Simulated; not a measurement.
## One structure, 3 elements: Al3Ni2, Al3Pd2, Al3Pt2

Plane-wave DFT with scalar-relativistic PAW potentials, cutoff 420 eV, Γ-centred meshes chosen by cell and gap, Gaussian smearing with energies taken to zero width. Every cell was relaxed (cell and atoms) in a run of its own, within the symmetry of its start. Functional: PBEsol.

All members share space group P-3m1 and the same sites; only the element on one set of sites changes (Ni, Pd, Pt). Members needn't be the stable form of their composition. Energies over the elements, where given, are against the elements' standard states in the same functional (H₂, N₂, O₂ and halogens uncorrected, Hg as a solid). The first member:

Space group P-3m1 (No. 164). a = 4.003 Å, b = 4.003 Å, c = 4.859 Å, α = 90.00°, β = 90.00°, γ = 120.00°
| atom | site | symmetry | x | y | z |
| --- | --- | --- | --- | --- | --- |
| Al | 1a | -3m. | 0.0000 | 0.0000 | 0.0000 |
| Al | 2d | 3m. | 0.3333 | 0.6667 | 0.6478 |
| Ni | 2d | 3m. | 0.3333 | 0.6667 | 0.1456 |

Q: How do size, gap and binding change down the group?

A:
| compound | V (Å³/atom) | a (Å) | c (Å) | energy over elements (eV/atom) |
| --- | --- | --- | --- | --- |
| Al3Ni2 | 13.49 | 4.003 | 4.859 | -0.620 |
| Al3Pd2 | 15.78 | 4.207 | 5.146 | -0.786 |
| Al3Pt2 | 15.87 | 4.207 | 5.177 | -0.986 |

Over the series the volume grows at each step down the group; all are metallic on the mesh; binding against the elements strengthens. Pt is hardly larger than Pd here (15.87 against 15.78 Å³/atom), as one expects from the lanthanide contraction and relativistic shrinking of 6s.

Spin-orbit coupling is left out, which matters for the bands of heavy elements. Spin polarisation was left out, and a magnetic state may lie lower.

Time and hardware: 7 timed runs behind this took 0.42 to 57 s of wall time each (median 17 s), on 1 to 4 threads of various AMD EPYC and Arm Neoverse processors (where recorded). Launch command of the longest: `dft run input.yaml --threads 1 --pin off --max-ram 2560MiB --backend cpu --events-out ev --progress --plain --runs-dir out`. Some hosts were shared, and the program was a development build.
